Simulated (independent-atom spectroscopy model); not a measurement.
# Photoelectron survey of Sr₂IN

Material: Sr₂IN, density 4.892 g/cm³ (from a cell in the Crystallography Open Database). Simulated survey. Each area is atoms × Dirac-Hartree-Slater cross section × dipole angular factor (unpolarised light) × TPP-2M mean free path, with flat transmission and tabulated elemental binding energies, so there are no chemical shifts. The TPP-2M gap parameter is set to 0, which shortens the paths if the solid is an insulator. Listed are full shells bound by more than 14 eV, with kinetic energy above 150 eV and area above 1 % of the strongest (a doublet is listed only if both partners pass the cuts on binding and kinetic energy, and then whole if its stronger partner passes 1 %); Auger lines and the 2s levels of N, O and F are left out, and shallow levels are bands in real solids.

Conditions: photon energy 1486.7 eV, 90° between source and analyser.

Peaks as binding energy (eV) (assignment, relative intensity): 20.1 (Sr 4p3/2, 8.5), 21.6 (Sr 4p1/2, 4.4), 38.9 (Sr 4s, 5.1), 48.9 (I 4d5/2, 18.9), 50.6 (I 4d3/2, 13.2), 123.0 (I 4p, 26.6), 134.2 (Sr 3d5/2, 42.5), 136.0 (Sr 3d3/2, 29.4), 186.0 (I 4s, 7.7), 270.0 (Sr 3p3/2, 63.4), 280.3 (Sr 3p1/2, 32.3), 358.7 (Sr 3s, 27.5), 401.6 (N 1s, 12.7), 619.3 (I 3d5/2, 100.0), 630.8 (I 3d3/2, 68.4), 875.0 (I 3p3/2, 45.1), 931.0 (I 3p1/2, 19.9), 1072.0 (I 3s, 12.7).
